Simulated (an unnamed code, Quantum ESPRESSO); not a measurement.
# TiRh: the pressure in 2 programs

The cell as given:

```xyz
2
Lattice="2.9880 0.0000 0.0000 0.0000 2.9880 0.0000 0.0000 0.0000 3.3500" Properties=species:S:1:pos:R:3 pbc="T T T"
Rh    0.0000    0.0000    0.0000
Ti    1.4940    1.4940    1.6750
```

Kept alike: task relaxation of cell and atoms; functional PBEsol; k mesh 9 × 9 × 8; occupations fermi-dirac, width 0.05 eV; no spin polarisation. The mesh is that of the run's cell of 2 atoms. No spin-orbit coupling.

- A: unnamed code, all-electron LAPW, scalar-relativistic
- B: Quantum ESPRESSO, GBRV 1.5 PBEsol, cutoff 707 eV

| pressure (GPa) | A: volume (Å³/atom) | B: volume (Å³/atom) |
| --- | --- | --- |
| 0 | 14.443 | 14.445 |
| 5 | 14.120 | 14.123 |
| 10 | 13.832 | 13.837 |
| 20 | 13.334 | 13.339 |
| 30 | 12.913 | 12.920 |

Values hold for each row's relaxed cell, which stops near the pressure aimed at. The runs follow the start's structure, whether or not it is the stable one at these pressures.

Q: How large is the effect of the pressure, and do the programs agree on it?

A: From 0 to 30 GPa the volume moves by -1.530 in A, -1.525 in B (Å³/atom). Row by row the programs differ by 0.002 to 0.007, and over this span the shifts, as printed, agree within 1 %.

Compression becomes steadily harder in both programs: the first 5 GPa removes more volume than the next 5, and the step from 10 to 20 GPa more than that from 20 to 30. This is the normal stiffening of a metal. As the atoms approach, the kinetic energy of the confined electrons and the overlap repulsion between ion cores rise faster than the bonding gains. The resistance is already considerable at the start, because an early and a late transition metal together fill mainly bonding d states, which gives strong Ti–Rh cohesion.

B gives the larger volume in every row, and its offset from A never narrows as pressure rises. This suggests a very slightly stiffer response in B, perhaps from the pseudopotentials, but it is negligible beside the compression itself. The smooth volume curve doesn't reveal how the tetragonal distortion of the CsCl-type starting cell responds, since the two axes could shrink at different rates or the cell could move towards cubic without a visible break in volume.

Wall-clock times with 2 atoms in the input: PBEsol cell relaxation in the unnamed code (5 runs), 2.4 to 2.6 min each on one thread. They ran on Intel Xeon at 2.5 GHz (Skylake/Cascade Lake). The hosts were shared, so the times are rough. The unnamed code was a development build. The version of Quantum ESPRESSO was 7.5.
